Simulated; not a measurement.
# W3N4: random displacements

This session takes W3N4 and sets out to compute energies and forces of randomly disturbed cells.

Program: an electronic-structure code. Level of theory: DFT PBE, scalar-relativistic, plane waves, PAW. These are calculated values, not measurements.

2 further runs of the same task are left out: 2 set aside as unsound or not needed. Runs told in other sessions of the task aren't counted.

**1. Starting point**

It takes space group Pm-3m (No. 221, cubic). The conventional cell has a = 4.216 Å, b = 4.216 Å, c = 4.216 Å, α = 90.00°, β = 90.00°, γ = 90.00°. Around W (site symmetry 4/mmm) lie 6 N at 2.11 Å. Around N (site symmetry m-3m) lie 6 W at 2.11 Å. N (site symmetry 4/mmm) has 4 W at 2.11 Å in its first shell of neighbours.

Coordinates:

```
W N
1.0
     4.21614    0.00000    0.00000
     0.00000    4.21614    0.00000
     0.00000    0.00000    4.21614
W N
3 4
Direct
  0.50000 0.50000 0.00000
  0.00000 0.50000 0.50000
  0.50000 0.00000 0.50000
  0.50000 0.50000 0.50000
  0.50000 0.00000 0.00000
  0.00000 0.50000 0.00000
  0.00000 0.00000 0.50000
```

It is the result of an earlier relaxation at this level (volume 10.71 Å³/atom; gap on the mesh: none (metal)).

**2. Zero of energy**

The reference gives a free energy of -32690.8441 eV, pressure -0.17 GPa, largest force 0.000 eV/Å and gap on the mesh none (metal). It was computed beforehand with the settings of the runs below.

**3. Setting up random displacements**

All atoms are moved at random with no net shift, in some cells together with a random strain.

**4. Point rms move = 0.150 Å**

The input, input.yaml:

```yaml
crystal:
  lattice:
    - [4.1883706269, 0.0099686444, -0.0021301536]
    - [0.0099686444, 4.1565821281, -0.0109390885]
    - [-0.0021301536, -0.0109390885, 4.2442237866]
  atoms:
    - { symbol: W, position: [0.4984216704, 0.5105332936, 0.0301646485] }
    - { symbol: W, position: [-0.0280245355, 0.5332031343, 0.518786972] }
    - { symbol: W, position: [0.490474021, -0.0177907821, 0.4853868485] }
    - { symbol: "N", position: [0.4950163448, 0.4785183593, 0.475069248] }
    - { symbol: "N", position: [0.487302196, -0.0005848877, -0.0003752139] }
    - { symbol: "N", position: [0.0332712781, 0.5257851235, 0.0099303738] }
    - { symbol: "N", position: [0.0235390252, -0.029664241, 0.481037123] }
basis:
  ecutwfc: 420
kpoints:
  mp_grid: { grid: [10, 10, 10] }
hamiltonian:
  xc: pbe
scf:
  occupations: { method: gaussian, width: 0.15 }
output:
  forces: true
  stress: true
  eigenvalues: true
```

Launch:

```sh
dft run input.yaml --threads 2 --pin off --max-ram 5120MiB --backend cpu --events-out ev --progress --plain --runs-dir out
```

What it wrote (excerpt; [...] marks lines left out):

```text
Warning: RAYON_NUM_THREADS=2 ignored (pool sized by the plan → 2); use --threads N
[...]
Pseudopotentials: kind: paw
Pseudopotential: W, paw, valence charge 14, recommended cutoff 420 eV (normal), W.paw
Pseudopotential: N, paw, valence charge 5, recommended cutoff 420 eV (normal), N.paw
Functional definition: PBE
[...]
Crystal: 7 atoms, lattice volume = 73.888 Å³
Basis set: ecut = 420 eV, 1403 PW (Γ), exchange–correlation on 60×60×60 points (8 copies of the dense FFT grid, shifted against one another)
Bands: 38, of which v1, the nominal top of the filled ones, is band 31 counted from 1 (30 counted from 0)
Symmetry: 1 space group operations
Space group: P1 (ITA 1), of the structure as read, at distance tolerance 4.2e-5 Å
k-points: 504 of 1000 (time reversal used)
[...]
SCF iter   1: F=—  HF=-32690.124787 eV  |F-HF|=—  |Δ(HF+E_count)|=         —  Δρ=9.17e-3  dr2=4.33e-2  ethr=1.77e-3  ⟨swp⟩=6.3  Hψ=79144  notcnv=0
[...]
SCF iter   7: F=-32690.120371 eV  HF=-32690.120371 eV  |F-HF|=3.00e-9  |Δ(HF+E_count)|=   1.16e-7  Δρ=5.18e-6  dr2=1.79e-8  ethr=1.61e-10  ⟨swp⟩=10.4  Hψ=84418  notcnv=0
[...]
SCF converged after 7 iterations
Free energy (F): -32690.120371 eV
[...]
E sigma→0 (E₀):  -32690.107205 eV
Entropy (-TS):   -0.026332 eV (-3.762 meV/atom)
Fermi energy:    18.988298 eV
[...]
--- Forces (eV/Å), atoms counted from 1 ---
  atom   1  W      1.41188486     0.42836043    -3.35788488
  atom   2  W     -0.21809514    -2.50960333     0.26169270
  atom   3  W      1.94826507    -0.46029756     0.24753854
  atom   4  N     -1.59257050    -1.35095255     3.37518113
  atom   5  N      0.69488147     0.87459628    -0.96759245
  atom   6  N     -1.44640519    -0.88706123    -0.20454837
  atom   7  N     -0.79798299     3.90502030     0.64558976
[...]
--- Stress (GPa, compression-positive) ---
       17.637910       4.193470       0.523599
        4.193470      27.614921      -0.999552
        0.523599      -0.999552       9.712512
  P = ⅓ Tr σ = 18.3218 GPa (183.218 kbar)
--- Band table (eV; the first three rows and the last of 504) ---
[...]
```

Run time: 29 s. Hardware: 2 threads of Intel Xeon 6975P-C (Granite Rapids), shared host; peak memory 1.2 GiB.

**5. Point rms move = 0.105 Å**

The input, input.yaml:

```yaml
crystal:
  lattice:
    - [4.2281827962, -0.0324457881, -0.0075022376]
    - [-0.0324457881, 4.2344443527, 0.0026660012]
    - [-0.0075022376, 0.0026660012, 4.2009798088]
  atoms:
    - { symbol: W, position: [0.5159941117, 0.5006839468, 0.0113083554] }
    - { symbol: W, position: [-0.0063956843, 0.4980918366, 0.4814291794] }
    - { symbol: W, position: [0.521331755, -0.0135062945, 0.4888974179] }
    - { symbol: "N", position: [0.474617485, 0.5033203852, 0.4971917525] }
    - { symbol: "N", position: [0.5119675178, 0.0039481127, 0.0003861868] }
    - { symbol: "N", position: [-0.0345711735, 0.509620697, 0.0200087136] }
    - { symbol: "N", position: [0.0170559883, -0.0021586838, 0.5007783944] }
basis:
  ecutwfc: 420
kpoints:
  mp_grid: { grid: [10, 10, 10] }
hamiltonian:
  xc: pbe
scf:
  occupations: { method: gaussian, width: 0.15 }
output:
  forces: true
  stress: true
  eigenvalues: true
```

Launch:

```sh
dft run input.yaml --threads 2 --pin off --max-ram 5120MiB --backend cpu --events-out ev --progress --plain --runs-dir out
```

What it wrote (excerpt; [...] marks lines left out):

```text
[...]
SCF converged after 6 iterations
Free energy (F): -32690.606659 eV
[...]
E sigma→0 (E₀):  -32690.592512 eV
Entropy (-TS):   -0.028294 eV (-4.042 meV/atom)
Fermi energy:    18.666770 eV
[...]
--- Forces (eV/Å), atoms counted from 1 ---
  atom   1  W     -1.31746356     0.33490804    -0.35997589
  atom   2  W     -1.46795774     0.19406602     1.48789333
  atom   3  W      0.69108746     0.05364752     0.14658756
  atom   4  N     -0.28199490    -0.91433653     1.40782343
  atom   5  N     -0.26731144     0.22884581    -0.59533155
  atom   6  N      2.55730687    -0.26755080    -1.95646236
  atom   7  N      0.08631622     0.37039726    -0.13051894
[...]
--- Stress (GPa, compression-positive) ---
        9.996769       2.106696      -0.223759
        2.106695      -4.130950      -0.555481
       -0.223759      -0.555481       9.377918
  P = ⅓ Tr σ = 5.0812 GPa (50.812 kbar)
--- Band table (eV; the first three rows and the last of 504) ---
[...]
```

It took 27 s on 2 threads of Intel Xeon 6975P-C (Granite Rapids), shared host; peak memory 1.2 GiB.

**6. At rms move = 0.458 Å**

The input, input.yaml:

```yaml
crystal:
  lattice:
    - [3.9422963807, 0.2687989643, -0.1685350776]
    - [0.2687989643, 4.2467430812, 0.3977399011]
    - [-0.1685350776, 0.3977399011, 4.0195533435]
  atoms:
    - { symbol: W, position: [0.5610857903, 0.4725931415, 0.0089664519] }
    - { symbol: W, position: [0.025514638, 0.5740148814, 0.3836989234] }
    - { symbol: W, position: [0.4131729553, -0.0016765629, 0.4267696057] }
    - { symbol: "N", position: [0.4701824268, 0.4648035563, 0.625250171] }
    - { symbol: "N", position: [0.5147279744, -0.0851793222, 0.0757702243] }
    - { symbol: "N", position: [-0.0641830711, 0.5159666501, -0.0071138504] }
    - { symbol: "N", position: [0.0794992862, 0.0594776559, 0.4866584742] }
basis:
  ecutwfc: 420
kpoints:
  mp_grid: { grid: [10, 10, 10] }
hamiltonian:
  xc: pbe
scf:
  occupations: { method: gaussian, width: 0.15 }
output:
  forces: true
  stress: true
  eigenvalues: true
```

Launch:

```sh
dft run input.yaml --threads 2 --pin off --max-ram 5120MiB --backend cpu --events-out ev --progress --plain --runs-dir out
```

What it wrote (excerpt; [...] marks lines left out):

```text
Warning: RAYON_NUM_THREADS=2 ignored (pool sized by the plan → 2); use --threads N
[...]
Pseudopotentials: kind: paw
Pseudopotential: W, paw, valence charge 14, recommended cutoff 420 eV (normal), W.paw
Pseudopotential: N, paw, valence charge 5, recommended cutoff 420 eV (normal), N.paw
Functional definition: PBE
[...]
Crystal: 7 atoms, lattice volume = 66.224 Å³
Basis set: ecut = 420 eV, 1291 PW (Γ), exchange–correlation on 54×60×60 points (8 copies of the dense FFT grid, shifted against one another)
Bands: 38, of which v1, the nominal top of the filled ones, is band 31 counted from 1 (30 counted from 0)
Symmetry: 1 space group operations
Space group: P1 (ITA 1), of the structure as read, at distance tolerance 4.0e-5 Å
k-points: 504 of 1000 (time reversal used)
[...]
SCF iter   1: F=—  HF=-32665.565588 eV  |F-HF|=—  |Δ(HF+E_count)|=         —  Δρ=3.70e-2  dr2=1.11e0  ethr=1.77e-3  ⟨swp⟩=6.8  Hψ=83760  notcnv=0
[...]
SCF iter   8: F=-32665.382727 eV  HF=-32665.382727 eV  |F-HF|=5.89e-9  |Δ(HF+E_count)|=   1.82e-7  Δρ=5.14e-6  dr2=1.08e-8  ethr=1.61e-10  ⟨swp⟩=11.8  Hψ=86962  notcnv=0
[...]
SCF converged after 8 iterations
Free energy (F): -32665.382727 eV
[...]
E sigma→0 (E₀):  -32665.375103 eV
Entropy (-TS):   -0.015248 eV (-2.178 meV/atom)
Fermi energy:    21.804861 eV
[...]
--- Forces (eV/Å), atoms counted from 1 ---
  atom   1  W    -23.55203913    -4.31242249    14.23252819
  atom   2  W      2.18063339     3.30190177    12.21968350
  atom   3  W     47.71864045    -0.29512721     9.31538773
  atom   4  N     -0.90441522    -3.09755944   -16.63462872
  atom   5  N      3.93683802    -2.31827278   -17.24982422
  atom   6  N     21.85122201     1.10144774   -12.60840328
  atom   7  N    -51.23086027     5.62004603    10.72531487
[...]
--- Stress (GPa, compression-positive) ---
      331.410602      -3.587796     -17.164965
       -3.587798      80.067450      39.343074
      -17.164966      39.343074     235.581805
  P = ⅓ Tr σ = 215.6866 GPa (2156.866 kbar)
--- Band table (eV; the first three rows and the last of 504) ---
[...]
```

It took 31 s on 2 threads of Intel Xeon 6975P-C (Granite Rapids), shared host; peak memory 1.1 GiB.

**7. Point rms move = 0.078 Å**

The input, input.yaml:

```yaml
crystal:
  lattice:
    - [4.3184365805, 0.1265359263, -0.1833583806]
    - [0.1265359263, 4.1357218257, 0.0326120441]
    - [-0.1833583806, 0.0326120441, 4.2246038697]
  atoms:
    - { symbol: W, position: [0.4972896715, 0.4963383139, -0.0079346271] }
    - { symbol: W, position: [0.0216707831, 0.5018077018, 0.500024409] }
    - { symbol: W, position: [0.5063731127, 0.0029382658, 0.5201877051] }
    - { symbol: "N", position: [0.4968940101, 0.4882453164, 0.4958322552] }
    - { symbol: "N", position: [0.4796071908, 0.0040629503, -0.0043029364] }
    - { symbol: "N", position: [-0.0019509809, 0.4902548907, 0.0123246443] }
    - { symbol: "N", position: [0.0001162127, 0.0163525611, 0.4838685498] }
basis:
  ecutwfc: 420
kpoints:
  mp_grid: { grid: [10, 10, 10] }
hamiltonian:
  xc: pbe
scf:
  occupations: { method: gaussian, width: 0.15 }
output:
  forces: true
  stress: true
  eigenvalues: true
```

Launch:

```sh
dft run input.yaml --threads 2 --pin off --max-ram 5120MiB --backend cpu --events-out ev --progress --plain --runs-dir out
```

What it wrote (excerpt; [...] marks lines left out):

```text
Warning: RAYON_NUM_THREADS=2 ignored (pool sized by the plan → 2); use --threads N
[...]
Pseudopotentials: kind: paw
Pseudopotential: W, paw, valence charge 14, recommended cutoff 420 eV (normal), W.paw
Pseudopotential: N, paw, valence charge 5, recommended cutoff 420 eV (normal), N.paw
Functional definition: PBE
[...]
Crystal: 7 atoms, lattice volume = 75.238 Å³
Basis set: ecut = 420 eV, 1473 PW (Γ), exchange–correlation on 60×60×60 points (8 copies of the dense FFT grid, shifted against one another)
Bands: 38, of which v1, the nominal top of the filled ones, is band 31 counted from 1 (30 counted from 0)
Symmetry: 1 space group operations
Space group: P1 (ITA 1), of the structure as read, at distance tolerance 4.2e-5 Å
k-points: 504 of 1000 (time reversal used)
[...]
SCF iter   1: F=—  HF=-32690.480577 eV  |F-HF|=—  |Δ(HF+E_count)|=         —  Δρ=8.27e-3  dr2=5.20e-2  ethr=1.77e-3  ⟨swp⟩=6.3  Hψ=78791  notcnv=0
[...]
SCF iter   7: F=-32690.474022 eV  HF=-32690.474022 eV  |F-HF|=1.07e-9  |Δ(HF+E_count)|=   6.20e-8  Δρ=4.16e-6  dr2=1.03e-8  ethr=1.61e-10  ⟨swp⟩=10.3  Hψ=83629  notcnv=0
[...]
SCF converged after 7 iterations
Free energy (F): -32690.474022 eV
[...]
E sigma→0 (E₀):  -32690.458067 eV
Entropy (-TS):   -0.031910 eV (-4.559 meV/atom)
Fermi energy:    18.567891 eV
[...]
--- Forces (eV/Å), atoms counted from 1 ---
  atom   1  W     -0.78197099     0.45440081    -1.02476389
  atom   2  W      0.46293165     0.47620304     0.80167243
  atom   3  W     -0.75385636    -1.17925158    -0.20966487
  atom   4  N      1.20467866     0.99149129    -0.96338498
  atom   5  N      0.81476769    -0.52148649     1.12387619
  atom   6  N     -0.45315266     0.50485864    -0.52104544
  atom   7  N     -0.49338600    -0.72620264     0.79333072
[...]
--- Stress (GPa, compression-positive) ---
       -9.308817      -4.161330       3.580139
       -4.161330      11.227379      -2.428937
        3.580139      -2.428937       2.600653
  P = ⅓ Tr σ = 1.5064 GPa (15.064 kbar)
--- Band table (eV; the first three rows and the last of 504) ---
[...]
```

Run time: 29 s. Hardware: 2 threads of Intel Xeon 6975P-C (Granite Rapids), shared host; peak memory 1.2 GiB.

**8. Results of the scan**

Collected from the runs (energy zero: the undisturbed cell):

| rms move (Å) | ΔE (meV/atom) | largest force (eV/Å) | shortest distance (Å) | pressure (GPa) |
| --- | --- | --- | --- | --- |
| 0.000 | 0.0 | 0.00 | 2.11 | -0.2 |
| 0.078 | 52.9 | 1.83 | 2.01 | 1.5 |
| 0.105 | 33.9 | 3.23 | 1.90 | 5.1 |
| 0.150 | 103.4 | 4.04 | 1.84 | 18.3 |
| 0.458 | 3637.3 | 52.64 | 1.36 | 215.7 |

**9. Results**

```
      quantity                                      value
costliest cell  3637.3 meV/atom at an rms move of 0.458 Å
```

In words: The cost runs from 33.9 to 3637.3 meV/atom. Energy over the square of the rms move lies between 3.1 and 17.3 eV/Å² per atom; a harmonic solid under isotropic random moves would keep it roughly constant, while strain and close contacts change it. The runs treat W without spin-orbit coupling. Where forces pass 15 eV/Å atoms stand far too close, the PAW spheres overlap strongly and those numbers are rough.
